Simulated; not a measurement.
The system is Au.

```
CELL_PARAMETERS angstrom
0.00000 2.03500 2.03500
2.03500 0.00000 2.03500
2.03500 2.03500 0.00000
ATOMIC_POSITIONS crystal
Au 0.00000 0.00000 0.00000
```

Program: an electronic-structure code. Alike in all runs: task band structure; potentials or basis all-electron LAPW, scalar-relativistic; no spin polarisation; cell as given; k mesh 11 × 11 × 11; cutoff (eV) 249; smearing fermi-dirac 0.05 eV; basis error allowed 0.001 eV/atom.

Task: Order these runs on this cell by their pressure, lowest first.
A. level r2SCAN
B. level PBEsol
C. level PBE
D. level LDA

Result: D (-3.1 GPa), B (1.7 GPa), A (6.8 GPa), C (10.8 GPa).

Cost: 4 timed runs behind this took 8 to 11 s of wall time each, on one thread of Arm Neoverse V2. The hosts were shared with other jobs. The program was a development build.
